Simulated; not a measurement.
# MoW: the effect of strain

Crystal: MoW.

```
CELL_PARAMETERS angstrom
1.57928 -2.23430 0.00000
1.57928 2.23430 0.00000
0.00000 0.00000 4.30713
ATOMIC_POSITIONS crystal
W 0.50000 0.50000 0.50000
Mo 0.00000 0.00000 0.00000
```

The cell comes from a database or a generator and needn't be the stable form of this composition.

Alike in all runs:

```yaml
Program: an electronic-structure code
Task: band structure
Functional: PBEsol
Potentials_or_basis: built-in PAW
Cutoff: "420 eV (not typed: the program's choice for these potentials)"
k_mesh: 9 × 9 × 5
Occupations: fermi-dirac, width 0.05 eV
Spin: no spin polarisation
Kind_of_strain: uniaxial
Path: "[[\"G\", \"X\", \"S\", \"R\", \"A\", \"Z\", \"G\", \"Y\", \"X1\", \"A1\", \"T\", \"Y\"], [\"Z\", \"T\"]]"
Points_for_each_segment_of_the_path: 14
```

One run gave: pressure -15.7 GPa. Which strain did it use?
A. 0
B. 0.01
C. 0.04
D. -0.01
E. -0.04

C.

```tsv
strain	pressure (GPa)
-0.04	6.0
-0.02	-0.6
-0.01	-3.5
0	-6.2
0.01	-8.8
0.02	-11.3
0.04	-15.7
```

Caveats: the PAW data sets come from PBE, with cores solved anew for the run's functional, which leaves a small shift of forces and pressure.

Cost: 7 timed runs behind this (PBEsol band structure; inputs of 2 atoms) took 2.1 to 2.9 s of wall time each (median 2.2 s), on 2 threads of Arm Neoverse V2. Launch command: `dft run input.yaml --threads 2 --pin off --max-ram 5632MiB --backend cpu --events-out ev --progress --plain --runs-dir out`. The hosts were shared, so the times are rough. The program was a development build.
